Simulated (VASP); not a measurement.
## ZnWO4: relaxation of cell and atoms with r2SCAN

The system is ZnWO4.

```
Zn W O
1.0
     4.69860    0.00000    0.00000
     0.00000    5.72930    0.00000
    -0.05299    0.00000    4.93642
Zn W O
2 2 8
Direct
  0.50000 0.68400 0.25000
  0.50000 0.31600 0.75000
  0.00000 0.18258 0.25000
  0.00000 0.81742 0.75000
  0.21690 0.10510 0.93630
  0.78310 0.10510 0.56370
  0.78310 0.89490 0.06370
  0.21690 0.89490 0.43630
  0.25650 0.37770 0.39960
  0.74350 0.37770 0.10040
  0.74350 0.62230 0.60040
  0.25650 0.62230 0.89960
```

```yaml
Program: VASP 6.6.1
Task: relaxation of cell and atoms
Functional: r2SCAN
Potentials_or_basis: VASP PAW PBE potentials, release 64 (Zn, W_sv, O)
Cutoff: 600 eV
k_mesh: 6 × 6 × 6
Occupations: gaussian, width 0.03 eV
Spin: no spin polarisation
Further_INCAR_settings: ALGO = Normal; EDIFF = 1e-06; IBRION = 2; EDIFFG = -0.01; NSW = 90; ISIF = 3
```

```json
{"Relaxed volume": "11.01 Å³/atom", "Relaxed cell": "a = 4.681 Å, b = 5.724 Å, c = 4.933 Å, α = 90.00°, β = 90.60°, γ = 90.00°", "Space group after relaxing (to 0.05 Å)": "P2/c (No. 13)", "Energy gained by relaxing": "1.2 meV/atom", "Ionic steps": "21", "Pressure after relaxing": "0.0 GPa", "Largest force after relaxing": "0.009 eV/Å", "Band gap on the k mesh": "3.24 eV, indirect (least direct gap 3.28 eV)"}
```

Forces on the atoms (eV/Å):
```
Zn   0.000 -0.002  0.000
Zn   0.000  0.002  0.000
W    0.000 -0.001  0.000
W    0.000  0.001  0.000
O    0.000  0.002  0.000
O    0.000  0.002  0.000
O    0.000 -0.002  0.000
O    0.000 -0.002  0.000
O   -0.004 -0.005 -0.006
O    0.004 -0.005  0.006
O    0.004  0.005  0.006
O   -0.004  0.005 -0.006
```

Step by step:
```tsv
step	energy change (eV)	largest force (eV/Å)	pressure (GPa)	volume (Å³)
1	0.0000	0.1600	-0.56	132.89
2	-0.0078	0.1279	0.24	132.15
3	-0.0088	0.1167	0.48	131.92
4	-0.0089	0.1813	1.00	131.47
5	-0.0092	0.1343	0.68	131.76
6	-0.0096	0.2647	-0.36	131.92
7	-0.0109	0.1129	0.11	131.85
8	-0.0127	0.0897	-0.11	132.01
9	-0.0134	0.1153	-0.36	132.20
10	-0.0139	0.0940	0.36	132.00
11	-0.0142	0.0631	0.08	132.07
12	-0.0147	0.0448	-0.04	132.12
13	-0.0147	0.0566	-0.11	132.15
14	-0.0149	0.0163	-0.04	132.14
15	-0.0149	0.0157	-0.02	132.14
16	-0.0149	0.0162	0.02	132.13
17	-0.0149	0.0134	0.07	132.11
18	-0.0150	0.0101	0.03	132.13
19	-0.0150	0.0177	-0.05	132.16
20	-0.0150	0.0151	-0.03	132.15
21	-0.0150	0.0088	-0.03	132.16
```

Final structure:
```yaml
crystal:
  lattice:
    - [4.68122, 0.00000, 0.00036]
    - [0.00000, 5.72366, 0.00000]
    - [-0.05241, 0.00000, 4.93236]
  atoms:
    - { symbol: Zn, position: [0.50000, 0.67756, 0.25000] }
    - { symbol: Zn, position: [0.50000, 0.32244, 0.75000] }
    - { symbol: W, position: [0.00000, 0.18179, 0.25000] }
    - { symbol: W, position: [0.00000, 0.81821, 0.75000] }
    - { symbol: O, position: [0.21708, 0.10616, 0.93524] }
    - { symbol: O, position: [0.78292, 0.10616, 0.56476] }
    - { symbol: O, position: [0.78292, 0.89384, 0.06476] }
    - { symbol: O, position: [0.21708, 0.89384, 0.43524] }
    - { symbol: O, position: [0.25691, 0.37670, 0.40299] }
    - { symbol: O, position: [0.74309, 0.37670, 0.09701] }
    - { symbol: O, position: [0.74309, 0.62330, 0.59701] }
    - { symbol: O, position: [0.25691, 0.62330, 0.90299] }
```

Levels at points of the mesh, in eV from the valence-band top:
```
           k point  band 48  band 49  band 50  band 51  band 52  band 53
(0.00, 0.00, 0.00)    -0.38    -0.37    -0.30     3.67     4.11     4.11
(0.50, 0.00, 0.00)    -0.29    -0.24    -0.23     3.87     3.90     3.91
(0.00, 0.50, 0.00)    -0.60    -0.50    -0.04     3.24     4.07     4.30
(0.50, 0.50, 0.00)    -0.69    -0.52    -0.32     3.73     4.05     4.08
(0.00, 0.00, 0.50)    -0.58    -0.12    -0.12     3.76     3.76     4.13
(0.50, 0.00, 0.50)    -0.46    -0.26    -0.26     4.00     4.00     4.23
(0.00, 0.50, 0.50)    -0.65    -0.29    -0.29     3.72     3.72     4.29
(0.50, 0.50, 0.50)    -0.91    -0.39    -0.39     3.97     3.97     4.24
```

It took 93 min on 4 MPI ranks on AMD EPYC 9R45 (Zen 5) (shared host), peak memory 0.74 GiB a rank.

Caveat: the PAW data sets were made with another functional, which shifts forces and pressure a little; spin-orbit coupling is left out, which moves the levels of the heavy elements. r2SCAN opens gaps a little over a GGA but as a rule still falls short of measured ones.
